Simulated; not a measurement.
**Formation energy of TaSb₂**

The computed numbers are results of PBE, scalar-relativistic (no spin polarisation) in a plane-wave PAW code at 420 eV, 8×8×4 k-mesh, Gaussian smearing of 0.05 eV. The datasets are the program's generated set soft_2.

The chain of runs began from a structure of the Materials Project database, expanded in volume; all values here are this work's own. Such entries can be computed or ordered models and not known phases.

The structure is monoclinic, space group C2/m (No. 12). Conventional cell: a = 10.350 Å, b = 3.693 Å, c = 8.384 Å, α = 90.00°, β = 120.51°, γ = 90.00°. Sb (site symmetry m) is surrounded by 3 Sb at 2.82 to 3.07 Å and 3 Ta at 2.87 to 2.92 Å. Sb (site symmetry m) has 5 Ta at 2.94 to 3.01 Å and 3 Sb at 3.33 to 3.34 Å as nearest neighbours. Ta (site symmetry m) is surrounded by 8 Sb at 2.87 to 3.01 Å and 1 Ta at 3.11 Å. (Neighbours are counted to 15 % beyond the shortest distance.)

The elements were computed in their standard states with the same datasets, cutoff and functional. Absolute energies hang on the potentials; compare differences alone.

Energy of the relaxed cell (6 atoms, smearing extrapolated to zero): -45803.303 eV. Elements, in eV/atom: Sb -6484.489, Ta -9932.251.

**Question.** What is the formation energy?

**Answer.** [-45803.303 − (4 × -6484.489 + 2 × -9932.251)] / 6 = -0.14 eV/atom, or -14 kJ per mole of atoms.

The value is for 0 K, without zero-point energy. A negative value shows stability against the elements alone, not against other compounds or structures.

For elements this heavy, spin–orbit coupling would shift levels and gaps; it isn't included here.

The PBE single point behind this (6 atoms in its input) took 48 s of wall time on 4 threads of Arm Neoverse V2, with a peak memory of 1.4 GiB. Command: `dft run input.yaml --threads 4 --pin off --max-ram 7168MiB --backend cpu --events-out ev --progress --plain --runs-dir out`. The host was shared, and the program was a development build.
